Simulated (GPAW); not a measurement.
# Cr (P6_3/mmc) in GPAW: notebook

The runs below take Cr through relaxation of cell and atoms, with PBEsol.

Everything below comes from runs of GPAW 26.7.0. Logs are shortened: lines on timing, memory, paths and dates and some standing lists are left out, and cuts for length are marked. The log counts tension as positive stress, the text compression.

### Step 1. The structure

The structure is hexagonal, space group P6_3/mmc (No. 194). The conventional cell has a = 2.714 Å, b = 2.714 Å, c = 4.410 Å, α = 90.00°, β = 90.00°, γ = 120.00°. Around Cr (site symmetry -6m2) lie 12 Cr at 2.71 Å.

This isn't the form of Cr at room conditions, which is bcc.

### Step 2. Relaxation of cell and atoms, PBEsol, collinear spin, ferromagnetic start

Input file run.py:

```python
from ase import Atoms
from ase.filters import FrechetCellFilter
from ase.io import write
from ase.optimize import BFGS
from gpaw import GPAW, PW, setup_paths

setup_paths.insert(0, '.')

atoms = Atoms(['Cr', 'Cr'],
              cell=[[2.714, 0.0, 0.0],
                    [-1.357, 2.3503929459, 0.0],
                    [0.0, 0.0, 4.41]],
              scaled_positions=[[0.6666666667, 0.3333333333, 0.75],
                                [0.3333333333, 0.6666666667, 0.25]],
              pbc=True)
atoms.set_initial_magnetic_moments([3.0, 3.0])

calc = GPAW(mode=PW(600),
            xc='PBEsol',
            kpts={'size': (8, 8, 5), 'gamma': True},
            occupations={'name': 'fermi-dirac', 'width': 0.05},
            nbands=17,
            convergence={'density': 1e-05, 'forces': 0.0001},
            maxiter=150,
            txt='gpaw.txt')
atoms.calc = calc
opt = BFGS(FrechetCellFilter(atoms), trajectory='relax.traj', logfile='-')
done = opt.run(fmax=0.02, steps=60)
calc.write('gs.gpw')
write('result.traj', atoms)
print('Converged:', done)
print('Cell:', atoms.cell.cellpar().round(4))
print('Volume:', round(atoms.get_volume(), 4))
print(atoms.get_scaled_positions().round(5))
```

Potentials or basis: PAW data sets generated in the run's folder for this functional, pw.

Started as:

```sh
gpaw-setup -f PBEsol Cr
OMP_NUM_THREADS=1 python run.py
```

gpaw.txt:

```text
__  _  _
 | _ |_)|_||  |
 |__||  | ||/\| - 26.7.0

Input parameters:
  mode=PW(ecut=600.0),
  convergence={'density': 1e-05, 'forces': 0.0001},
  kpts=MonkhorstPack(size=(8, 8, 5), gamma=True),
  maxiter=150,
  nbands=17,
  occupations=Occupations(name='fermi-dirac', width=0.05),
  xc=XC(name='PBEsol')

Diagonalizing LCAO Hamiltonian
Converting LCAO to pw mode

          Cr

        Cr

Atoms  # Å, Bohr magnetons
|   | symbol |         x |        y |        z |    initial magnetic moments |
|---|--------|-----------|----------|----------|-----------------------------|
| 0 |     Cr |  1.357000 | 0.783464 | 3.307500 | ( 0.0000,  0.0000,  3.0000) |
| 1 |     Cr | -0.000000 | 1.566929 | 1.102500 | ( 0.0000,  0.0000,  3.0000) |
[... 199 lines left out ...]
No gap
No difference between direct/indirect transitions

Stress tensor  # eV/Ang^3
|         x |         y |        z |
|-----------|-----------|----------|
|  0.202680 | -0.000000 | 0.000000 |
| -0.000000 |  0.202680 | 0.000000 |
|  0.000000 |  0.000000 | 0.185752 |

Forces  # eV/Ang
|        x |        y |        z |
|----------|----------|----------|
| -0.00000 | -0.00000 | -0.00000 |  # Cr   0
|  0.00000 | -0.00000 |  0.00000 |  # Cr   1
[... 212 lines left out ...]
No gap
No difference between direct/indirect transitions

Stress tensor  # eV/Ang^3
|         x |         y |        z |
|-----------|-----------|----------|
|  0.180982 | -0.000000 | 0.000000 |
| -0.000000 |  0.180982 | 0.000000 |
|  0.000000 |  0.000000 | 0.134503 |

Forces  # eV/Ang
|        x |        y |        z |
|----------|----------|----------|
| -0.00000 |  0.00000 |  0.00000 |  # Cr   0
|  0.00000 | -0.00000 | -0.00000 |  # Cr   1
[... 7 lines left out ...]
Atoms  # Å, Bohr magnetons
|   | symbol |         x |        y |        z |    initial magnetic moments |
|---|--------|-----------|----------|----------|-----------------------------|
| 0 |     Cr |  1.220223 | 0.704496 | 3.044284 | ( 0.0000,  0.0000,  0.5771) |
| 1 |     Cr | -0.000000 | 1.408992 | 1.014761 | ( 0.0000,  0.0000,  0.5771) |

Unit cell  # Å
| periodic |         x |        y |         z |  lengths |     angles |
|----------|-----------|----------|-----------|----------|------------|
|      yes |  2.440446 | 0.000000 |  0.000000 | 2.440446 |  90.000000 |
|      yes | -1.220223 | 2.113488 | -0.000000 | 2.440446 |  90.000000 |
|      yes | -0.000000 | 0.000000 |  4.059045 | 4.059045 | 120.000000 |

Number of symmetries: 12
Symmetry operations  # r_c * U_cc + t_c -> r_c
|    | kind |            matrix            |
|----|------|------------------------------|
|  0 |  σ   |  1, 1, 0,  0,-1, 0,  0, 0, 1 |
|  1 |  S6  |  1, 1, 0, -1, 0, 0,  0, 0,-1 |
|  2 |  E   |  1, 0, 0,  0, 1, 0,  0, 0, 1 |
|  3 |  C2  |  1, 0, 0, -1,-1, 0,  0, 0,-1 |
|  4 |  C2  |  0, 1, 0,  1, 0, 0,  0, 0,-1 |
|  5 |  C3  |  0, 1, 0, -1,-1, 0,  0, 0, 1 |
|  6 |  S6  |  0,-1, 0,  1, 1, 0,  0, 0,-1 |
|  7 |  σ   |  0,-1, 0, -1, 0, 0,  0, 0, 1 |
|  8 |  σ   | -1, 0, 0,  1, 1, 0,  0, 0, 1 |
[... 420 lines left out ...]
Atoms  # Å, Bohr magnetons
|   | symbol |         x |        y |        z |    initial magnetic moments |
|---|--------|-----------|----------|----------|-----------------------------|
| 0 |     Cr |  1.254377 | 0.724215 | 3.140129 | ( 0.0000,  0.0000, -0.0000) |
| 1 |     Cr | -0.000000 | 1.448430 | 1.046710 | ( 0.0000,  0.0000, -0.0000) |

Unit cell  # Å
| periodic |         x |        y |         z |  lengths |     angles |
|----------|-----------|----------|-----------|----------|------------|
|      yes |  2.508755 | 0.000000 | -0.000000 | 2.508755 |  90.000000 |
|      yes | -1.254377 | 2.172645 |  0.000000 | 2.508755 |  90.000000 |
|      yes | -0.000000 | 0.000000 |  4.186839 | 4.186839 | 120.000000 |

Number of symmetries: 12
Symmetry operations  # r_c * U_cc + t_c -> r_c
|    | kind |            matrix            |
|----|------|------------------------------|
|  0 |  σ   |  1, 1, 0,  0,-1, 0,  0, 0, 1 |
|  1 |  S6  |  1, 1, 0, -1, 0, 0,  0, 0,-1 |
|  2 |  E   |  1, 0, 0,  0, 1, 0,  0, 0, 1 |
|  3 |  C2  |  1, 0, 0, -1,-1, 0,  0, 0,-1 |
|  4 |  C2  |  0, 1, 0,  1, 0, 0,  0, 0,-1 |
|  5 |  C3  |  0, 1, 0, -1,-1, 0,  0, 0, 1 |
|  6 |  S6  |  0,-1, 0,  1, 1, 0,  0, 0,-1 |
|  7 |  σ   |  0,-1, 0, -1, 0, 0,  0, 0, 1 |
|  8 |  σ   | -1, 0, 0,  1, 1, 0,  0, 0, 1 |
[... 194 lines left out ...]
Atoms  # Å, Bohr magnetons
|   | symbol |         x |        y |        z |    initial magnetic moments |
|---|--------|-----------|----------|----------|-----------------------------|
| 0 |     Cr |  1.238603 | 0.715108 | 3.166662 | ( 0.0000,  0.0000, -0.0000) |
| 1 |     Cr | -0.000000 | 1.430215 | 1.055554 | ( 0.0000,  0.0000, -0.0000) |

Unit cell  # Å
| periodic |         x |         y |        z |  lengths |     angles |
|----------|-----------|-----------|----------|----------|------------|
|      yes |  2.477205 | -0.000000 | 0.000000 | 2.477205 |  90.000000 |
|      yes | -1.238603 |  2.145323 | 0.000000 | 2.477205 |  90.000000 |
|      yes | -0.000000 |  0.000000 | 4.222217 | 4.222217 | 120.000000 |

Number of symmetries: 12
Symmetry operations  # r_c * U_cc + t_c -> r_c
|    | kind |            matrix            |
|----|------|------------------------------|
|  0 |  σ   |  1, 1, 0,  0,-1, 0,  0, 0, 1 |
|  1 |  S6  |  1, 1, 0, -1, 0, 0,  0, 0,-1 |
|  2 |  E   |  1, 0, 0,  0, 1, 0,  0, 0, 1 |
|  3 |  C2  |  1, 0, 0, -1,-1, 0,  0, 0,-1 |
|  4 |  C2  |  0, 1, 0,  1, 0, 0,  0, 0,-1 |
|  5 |  C3  |  0, 1, 0, -1,-1, 0,  0, 0, 1 |
|  6 |  S6  |  0,-1, 0,  1, 1, 0,  0, 0,-1 |
|  7 |  σ   |  0,-1, 0, -1, 0, 0,  0, 0, 1 |
|  8 |  σ   | -1, 0, 0,  1, 1, 0,  0, 0, 1 |
[... 113 lines left out ...]
SCF iterations
|iter     | |      energy | eigst |  dens |force |  magmom |
|---------|-|-------------|-------|-------|------|---------|
|iter:   1| |  -19.336373 | -0.34 |       |      |  -0.0000|
|iter:   2| |  -19.333274 | -3.09 | -1.65 |      |  -0.0000|
|iter:   3| |  -19.319380 | -2.46 | -1.69 |      |  -0.0000|
|iter:   4| |  -19.319023 | -3.66 | -2.30 |      |  +0.0000|
|iter:   5| |  -19.319109c| -4.51 | -2.67 |      |  +0.0000|
|iter:   6| |  -19.319148c| -5.24 | -3.16 |      |  +0.0000|
|iter:   7| |  -19.319146c| -6.58 | -4.04 |      |  +0.0000|
|iter:   8| |  -19.319146c| -7.12 | -4.37 |      |  +0.0000|
|iter:   9| |  -19.319146c| -7.81c| -5.42c|      |  +0.0000|
|iter:  10| |  -19.319146c| -8.19c| -5.61c|-3.56 |  +0.0000|
|iter:  11| |  -19.319146c| -8.76c| -6.00c|-6.10c|  +0.0000|

Converged in 11 steps
Energy contributions relative to reference atoms: (reference = -57106.248222)

Energy contributions:
  Kinetic:         -22.491392
  Coulomb:          12.466875
  Zero:              0.437183
  External:          0.000000
  Xc:               -9.714953
  Entropy:          -0.033718
  Spinorbit:         0.000000
  ----------------------------
  Free energy:     -19.336004
  Extrapolated:    -19.319146
[... 256 lines left out ...]
Stress tensor  # eV/Ang^3
|         x |         y |         z |
|-----------|-----------|-----------|
| -0.034250 | -0.000000 |  0.000000 |
|  0.000000 | -0.034250 |  0.000000 |
| -0.000000 |  0.000000 | -0.060177 |

Forces  # eV/Ang
|       x |        y |        z |
|---------|----------|----------|
| 0.00000 |  0.00000 |  0.00001 |  # Cr   0
| 0.00000 | -0.00000 | -0.00001 |  # Cr   1

Interpolating wave functions to new cell

          Cr
[... 226 lines left out ...]
Atoms  # Å, Bohr magnetons
|   | symbol |         x |        y |        z |    initial magnetic moments |
|---|--------|-----------|----------|----------|-----------------------------|
| 0 |     Cr |  1.227026 | 0.708424 | 3.289839 | ( 0.0000,  0.0000, -0.0000) |
| 1 |     Cr | -0.000000 | 1.416848 | 1.096614 | ( 0.0000,  0.0000, -0.0000) |

Unit cell  # Å
| periodic |         x |         y |        z |  lengths |     angles |
|----------|-----------|-----------|----------|----------|------------|
|      yes |  2.454052 | -0.000000 | 0.000000 | 2.454052 |  90.000000 |
|      yes | -1.227026 |  2.125272 | 0.000000 | 2.454052 |  90.000000 |
|      yes | -0.000000 |  0.000000 | 4.386453 | 4.386453 | 120.000000 |

Number of symmetries: 12
Symmetry operations  # r_c * U_cc + t_c -> r_c
|    | kind |            matrix            |
|----|------|------------------------------|
|  0 |  σ   |  1, 1, 0,  0,-1, 0,  0, 0, 1 |
|  1 |  S6  |  1, 1, 0, -1, 0, 0,  0, 0,-1 |
|  2 |  E   |  1, 0, 0,  0, 1, 0,  0, 0, 1 |
|  3 |  C2  |  1, 0, 0, -1,-1, 0,  0, 0,-1 |
|  4 |  C2  |  0, 1, 0,  1, 0, 0,  0, 0,-1 |
|  5 |  C3  |  0, 1, 0, -1,-1, 0,  0, 0, 1 |
|  6 |  S6  |  0,-1, 0,  1, 1, 0,  0, 0,-1 |
|  7 |  σ   |  0,-1, 0, -1, 0, 0,  0, 0, 1 |
|  8 |  σ   | -1, 0, 0,  1, 1, 0,  0, 0, 1 |
[... 174 lines left out ...]
No gap
No difference between direct/indirect transitions

Stress tensor  # eV/Ang^3
|        x |         y |         z |
|----------|-----------|-----------|
| 0.003001 |  0.000000 |  0.000000 |
| 0.000000 |  0.003001 | -0.000000 |
| 0.000000 | -0.000000 | -0.000432 |

Forces  # eV/Ang
|        x |        y |        z |
|----------|----------|----------|
| -0.00000 | -0.00000 |  0.00003 |  # Cr   0
| -0.00000 |  0.00000 | -0.00003 |  # Cr   1
[... 215 lines left out ...]
Forces  # eV/Ang
|        x |       y |        z |
|----------|---------|----------|
|  0.00000 | 0.00000 | -0.00003 |  # Cr   0
| -0.00000 | 0.00000 |  0.00003 |  # Cr   1

# Writing to gs.gpw (mode='')
```

It took 2.9 min on 1 thread of Arm Neoverse V2, shared host; peak memory 0.32 GiB.

What came out:

| Item | Value |
| --- | --- |
| Free energy | -19.3723 eV |
| Relaxed volume | 11.43 Å³/atom |
| Relaxed cell | a = 2.452 Å, b = 2.452 Å, c = 4.390 Å, α = 90.00°, β = 90.00°, γ = 120.00° |
| Space group after relaxing (to 0.05 Å) | P6_3/mmc (No. 194) |
| Energy gained by relaxing | 358.8 meV/atom |
| Ionic steps | 10 |
| Pressure after relaxing | 0.0 GPa |
| Band gap on the k mesh | none (metal or under the smearing width) |
| Net moment | 0.00 μB per cell |

Step by step:
| step | energy change (eV) | largest force (eV/Å) | pressure (GPa) | volume (Å³) |
| --- | --- | --- | --- | --- |
| 1 | 0.0000 | 0.0000 | -31.57 | 28.13 |
| 2 | -0.2856 | 0.0000 | -26.51 | 26.51 |
| 3 | -0.5064 | 0.0000 | 26.35 | 20.94 |
| 4 | -0.6477 | 0.0000 | -3.61 | 23.15 |
| 5 | -0.6593 | 0.0000 | -0.06 | 22.82 |
| 6 | -0.6788 | 0.0000 | 4.37 | 22.44 |
| 7 | -0.6996 | 0.0000 | 6.87 | 22.26 |
| 8 | -0.7120 | 0.0000 | 4.10 | 22.50 |
| 9 | -0.7175 | 0.0000 | -0.30 | 22.88 |
| 10 | -0.7175 | 0.0000 | 0.00 | 22.85 |

Final structure:
```
Cr
1.0
     2.45173    0.00000    0.00000
    -1.22586    2.12326    0.00000
     0.00000    0.00000    4.39036
Cr
2
Cartesian
  1.2259 0.7078 3.2928
  0.0000 1.4155 1.0976
```

Levels at points of the mesh, in eV from the Fermi level:
Spin up:
| k point | band 3 | band 4 | band 5 | band 6 | band 7 | band 8 | band 9 | band 10 |
| --- | --- | --- | --- | --- | --- | --- | --- | --- |
| (0.00, 0.00, 0.00) | -1.31 | -0.41 | -0.41 | -0.24 | -0.07 | -0.07 | 1.05 | 1.05 |
| (0.50, 0.50, 0.00) | -3.60 | -1.05 | -0.59 | -0.33 | -0.24 | 2.33 | 2.94 | 3.07 |
Spin down:
```csv
k point,band 4,band 5,band 6,band 7,band 8,band 9
"(0.00, 0.00, 0.00)",-0.41,-0.41,-0.24,-0.07,-0.07,1.05
"(0.50, 0.50, 0.00)",-1.05,-0.59,-0.33,-0.24,2.33,2.94
```

Caveat: each step starts from the last one's moments, so a moment once lost doesn't come back; the starting moments collapsed, and a magnetic state may lie lower; the real-space grid changes only in steps as the cell moves; the volume moved by over 15 % at a fixed basis, so the end points are rough.

(Continued in part 2 of 2.)
